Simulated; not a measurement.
# FeAs2: the band gap up the ladder of functionals

One table from this session's results is given with a row withheld; the runs are named, their logs left out.

The runs shown are made with an electronic-structure code. PAW datasets, plane waves. (Simulation; spin polarisation is off.)

### Starting point

The cell was relaxed beforehand with r2SCAN.

It is orthorhombic, Pnnm (No. 58); a = 5.250 Å, b = 5.967 Å, c = 2.872 Å in the conventional setting, 15.00 Å³ an atom. Around Fe lie 6 As at 2.36 Å; around As lie 3 Fe at 2.36 Å and 1 As at 2.49 Å.

As a file:

```xyz
6
Lattice="5.2501 0.0000 0.0000 0.0000 5.9666 0.0000 0.0000 0.0000 2.8723" Properties=species:S:1:pos:R:3 pbc="T T T"
Fe    0.0000    0.0000    0.0000
Fe    2.6251    2.9833    1.4361
As    0.9380    2.1660    0.0000
As    4.3121    3.8005    0.0000
As    3.5631    0.8172    1.4361
As    1.6870    5.1493    1.4361
```

Set-up of the first run:

Input file input.yaml:

```yaml
crystal:
  lattice:
    - [5.2501302579, 0.0, 0.0]
    - [0.0, 5.9665710212, 0.0]
    - [0.0, 0.0, 2.8722845368]
  atoms:
    - { symbol: Fe, position: [0.0, 0.0, 0.0] }
    - { symbol: Fe, position: [0.5, 0.5, 0.5] }
    - { symbol: As, position: [0.1786703101, 0.3630306162, 0.0] }
    - { symbol: As, position: [0.8213296899, 0.6369693838, 0.0] }
    - { symbol: As, position: [0.6786703101, 0.1369693838, 0.5] }
    - { symbol: As, position: [0.3213296899, 0.8630306162, 0.5] }
kpoints:
  mp_grid: { grid: [6, 4, 8] }
  band_path:
    path:
      - [[0.0, 0.0, 0.0], [0.5, -4.277337332178e-34, 1.177606887912e-34], [0.5, 0.5, 1.668025320415e-34], [-1.819272469188e-51, 0.5, 4.904184325024e-35], [0.0, 0.0, 0.0], [6.715317282078e-50, 2.193996066967e-50, 0.5], [0.5, -4.277337332178e-34, 0.5], [0.5, 0.5, 0.5], [6.715317282078e-50, 0.5, 0.5], [6.715317282078e-50, 2.193996066967e-50, 0.5]]
      - [[0.5, -4.277337332178e-34, 1.177606887912e-34], [0.5, -4.277337332178e-34, 0.5]]
      - [[-1.819272469188e-51, 0.5, 4.904184325024e-35], [6.715317282078e-50, 0.5, 0.5]]
      - [[0.5, 0.5, 1.668025320415e-34], [0.5, 0.5, 0.5]]
    npoints: 10
hamiltonian:
  xc: pbe
scf:
  occupations: { method: fermi_dirac, width: 0.02 }
  n_extra_bands: 5
output:
  forces: true
  stress: true
  eigenvalues: true
```

Started as:

```bash
$ dft run input.yaml --threads 4 --pin off --max-ram 7372MiB --backend cpu --events-out ev --progress --plain --runs-dir out
```

Among the steps run: PBE bands along the symmetry lines; r2SCAN at the same geometry; HSE06; PBE+SOC at the same geometry; PBE0 at the same geometry; LDA; DDH-PBE0 at the same geometry; Single point with Hartree-Fock.

One of the session's tables, all rows but one given; the rest of the session is left out.

| level | gap (eV) |
| --- | --- |
| PBE | 0.27 |
| r2SCAN | 0.51 |
| HSE06 | 1.33 |
| PBE+SOC | ? |
| PBE0 | 2.02 |
| LDA | 0.22 |
| DDH-PBE0 | 0.47 |
| Hartree-Fock | 5.99 |

Q: Estimate the row for PBE+SOC from the others.

The run gave: gap (eV): 0.25. In the column «gap (eV)» it lies between LDA (0.22) and PBE (0.27).

Meshes: PBE 6×4×8, r2SCAN 6×4×8, HSE06 4×4×6, PBE+SOC 6×4×8, PBE0 4×4×6, LDA 6×4×8, DDH-PBE0 4×4×6, Hartree-Fock 4×4×6

Limits of these values: Warnings in the runs' records: stress scf threshold loose, stress exchange threshold loose.

Run times: 8 timed runs behind this (inputs of 6 atoms) took 4.8 s to 4.6 min of wall time each (median 1.8 min), on 4 threads of Arm Neoverse V2. Of these: LDA single point, 4.8 s; PBE band structure, 6.6 s; r2SCAN single point, 13 s; PBE0 single point, 2.8 min; HSE06 single point, 2.8 min. This isn't a like-for-like benchmark. The hosts were shared with other jobs. The program was a development build.
